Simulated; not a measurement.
Runs of the program on CuO (Tenorite). Symmetry: Cc, No. 9, monoclinic system. The conventional cell has a = 4.689 Å, b = 3.427 Å, c = 5.132 Å, α = 90.00°, β = 99.65°, γ = 90.00°. Cu (site symmetry 1) is surrounded by 4 O at 1.91 to 2.02 Å. Around O (site symmetry 1) lie 4 Cu at 1.91 to 2.02 Å.

```csv
task,level,potentials or basis,U,cell,k mesh,cutoff (eV),smearing,basis error allowed,mesh quality,gap on the mesh (eV),pressure (GPa),V0 of scaled cells (Å³/atom),B0 (GPa),largest force (eV/Å)
density of states,PBEsol+U,"all-electron LAPW, scalar-relativistic",Cu d U = 6 eV,as given,10 × 10 × 5,426,fermi-dirac 0.05 eV,0.002 eV/atom,not flagged,none,0.4,-,-,0.81
equation of state,PBEsol,"all-electron LAPW, scalar-relativistic",-,as given,10 × 10 × 5,-,fermi-dirac 0.05 eV,0.002 eV/atom,not flagged,-,-,(a),(b),-
density of states,PBEsol+U,"all-electron LAPW, scalar-relativistic",Cu d U = 8 eV,as given,10 × 10 × 5,426,fermi-dirac 0.05 eV,0.002 eV/atom,not flagged,none,1.8,-,-,0.83
equation of state,LDA,"all-electron LAPW, scalar-relativistic",-,as given,10 × 10 × 5,-,fermi-dirac 0.05 eV,0.002 eV/atom,not flagged,-,-,9.65,207,-
single point,PBEsol,"all-electron LAPW, scalar-relativistic",-,as given,6 × 6 × 3,426,fermi-dirac 0.03 eV,0.002 eV/atom,coarse,none,-2.7,-,-,0.72
band structure,PBEsol,all-electron PAW datasets made for the crystal,-,as given,10 × 10 × 5,520,fermi-dirac 0.05 eV,-,not flagged,-,-2.7,-,-,0.76
phonons,PBEsol,"all-electron LAPW, scalar-relativistic",-,as given,10 × 10 × 5,455,fermi-dirac 0.05 eV,0.002 eV/atom,not flagged,none,-,-,-,0.76
relaxation of cell and atoms,PBEsol,"all-electron LAPW, scalar-relativistic",-,relaxed,8 × 8 × 4,-,fermi-dirac 0.05 eV,0.002 eV/atom,coarse,-,0.0,-,-,-
band structure,LDA,"all-electron LAPW, scalar-relativistic",-,as given,10 × 10 × 5,426,fermi-dirac 0.05 eV,0.002 eV/atom,not flagged,-,-9.4,-,-,0.79
single point,PBEsol,"all-electron LAPW, scalar-relativistic",-,as given,10 × 10 × 5,461,fermi-dirac 0.05 eV,0.001 eV/atom,not flagged,none,-2.7,-,-,0.76
band structure,PBEsol,"all-electron LAPW, scalar-relativistic",-,as given,10 × 10 × 5,426,fermi-dirac 0.05 eV,0.002 eV/atom,not flagged,-,-2.7,-,-,0.76
density of states,PBEsol+U,"all-electron LAPW, scalar-relativistic",Cu d U = 2 eV,as given,10 × 10 × 5,426,fermi-dirac 0.05 eV,0.002 eV/atom,not flagged,none,-1.9,-,-,0.76
```

Alike in all rows: no spin polarisation.

Q: Estimate the missing entries.

A: (a) 10.01; (b) 185.

Caveats: some runs use coarse meshes; the run has no spin polarisation; semilocal functionals often make such compounds metallic where correlation or magnetic order opens a gap, which also shifts bond lengths (some runs); U is the effective U less J, on atomic orbitals that reach past the spheres (some runs); U without spin polarisation on a metal has little footing (some runs); the cell was scaled at fixed shape and fractional positions, which overstates the stiffness of a crystal with free parameters, most of all of layers and chains (some runs); the k mesh is thin for a metal, which can move the energy by tens of meV per atom (some runs); a metal's response needs a denser mesh (some runs).

A k mesh can miss the band edges.

A gap of «none» marks a metal or a gap under the smearing width.

Not every run made on this cell is shown here.

Time and hardware: 12 timed runs behind this took 16 s to 24 min of wall time each (median 99 s), on 2 threads of various AMD EPYC, Arm Neoverse and Intel Xeon processors. Among them: PBEsol single point (2 runs, 4 atoms), 16 s to 1.7 min each; LDA band structure (4 atoms), 77 s; PBEsol band structure (2 runs, 4 atoms), 98 s to 2.4 min each; LDA equation of state (4 atoms), 11 min; PBEsol equation of state (4 atoms), 13 min; PBEsol phonon run, 24 min. Launch command of the longest: `dft run input.yaml --threads 2 --pin off --max-ram 8192MiB --backend cpu --events-out ev --progress --plain --runs-dir out`. This isn't a like-for-like benchmark. The hosts were shared with other jobs. The program was a development build.
